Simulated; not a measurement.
Input and output of a single-point calculation on a 4-atom cell of InGaP2 from a materials database (a plane-wave code, PBE). The cell was relaxed with r2SCAN and then strained (xy shear, engineering strain (angle) -1.18 %), with the atoms relaxed again with r2SCAN; k points keep the names of the unstrained zone.

```yaml
crystal:
  lattice:
    - [2.000586727, 1.1471434147, 6.5848576661]
    - [-2.0142627762, 1.1708310267, 6.5848576661]
    - [0.0136760492, -2.3179744415, 6.5848576661]
  atoms:
    - { symbol: In, position: [0.4986619912, 0.5024959397, 0.500599648] }
    - { symbol: Ga, position: [0.0002337576, 0.0001945237, 0.000249172] }
    - { symbol: P, position: [0.1200722161, 0.118581626, 0.1192983105] }
    - { symbol: P, position: [0.6310310351, 0.6287269106, 0.6298518695] }
kpoints:
  mp_grid: { grid: [8, 8, 8] }
  band_path:
    path:
      - [0.0, 0.0, 0.0]
      - [-0.5, -0.5, -0.5]
      - [-0.5, -0.1873191962, -0.8126808038]
      - [-0.1873191962, 0.1873191962, -0.5]
      - [0.0, 0.0, -0.5]
      - [0.0, 0.3436595981, -0.3436595981]
      - [-0.3436595981, 0.0, -0.6563404019]
      - [-0.5, 0.0, -0.5]
    npoints: 1
hamiltonian:
  xc: pbe
scf:
  occupations: { method: fermi_dirac, width: 0.02 }
  n_extra_bands: 5
output:
  forces: true
  stress: true
  eigenvalues: true
```

Some lines of the output have been replaced by numbered gaps.
```
scf.n_extra_bands = 5 over 18 filled bands (N_el = 36.0): the run solves 23 bands
Functional definition: PBE
Crystal: 4 atoms, lattice volume = 91.918 Å³
Basis set: ecut = 420 eV, 1793 PW (Γ), FFT grids on a1−a3, −a1+a2, a1
[1]
SCF 1 converged in 7 iterations: F = -10893.402675 eV  dr2 = 6.06e-8
Free energy (F): -10893.402675 eV
[2]
--- Forces (eV/Å), atoms counted from 1 ---
[3]
--- Stress (GPa, compression-positive) ---
        1.964970       0.506552      -0.142663
        0.506552       1.973847      -0.000635
       -0.142663      -0.000635       2.057776
  P = ⅓ Tr σ = 1.9989 GPa (19.989 kbar)
--- Band table (eV; the first three rows and the last of 260) ---
[4]
```

The rows of the band table are 0: (0, 0, 0) = Γ, 1: (0, 0, 1/8), 2: (0, 0, 1/4), 259: (-1/2, -1/2, -1/2) = T.

Task: Give the withheld lines. They hold the forces, the Fermi energy and the band table, the symmetry found.

Result:
```
[1]
Symmetry: 1 space group operations
Space group: P1 (ITA 1)
[2]
Fermi energy:    7.357809 eV
[3]
  atom   1  In    -0.00216      0.00002      0.03266
  atom   2  Ga    -0.00804      0.00003    -0.05146
  atom   3  P       0.00226    -0.00002      0.02023
  atom   4  P       0.00794    -0.00003    -0.00146
[4]
  k-point 0: bands = […, 0.7464, 5.7458, 5.8129, 6.7831, 6.9596, 7.0337, 7.6783, 8.6972, 10.7437, 10.8245, …]
  k-point 1: bands = […, 0.8501, 4.7143, 5.5876, 5.6954, 6.5817, 6.6675, 8.7258, 9.4764, 10.5775, 11.2412, …]
  k-point 2: bands = […, 1.0237, 3.3976, 4.0193, 5.2051, 5.8758, 6.0424, 9.2424, 10.0248, 10.4651, 11.9771, …]
  k-point 259: bands = […, 3.0467, 3.3750, 5.9630, 6.0216, 6.5708, 6.6560, 8.2091, 9.4273, 11.2295, 11.3132, …]
```
Only the leading digits can be foreseen; the rest is this run's record.

Command: `dft run input.yaml --threads 4 --pin off --max-ram 4608MiB --backend cpu --events-out ev --progress --plain --runs-dir out`. It took 18 s on 4 threads of Arm Neoverse V1, with other jobs on the host, load about 0.3 per core; peak host memory 0.71 GiB.

Calculated for a static, non-magnetic cell.

No spin-orbit coupling is included; it can move band edges with weight on the heavy atoms by tenths of an eV.
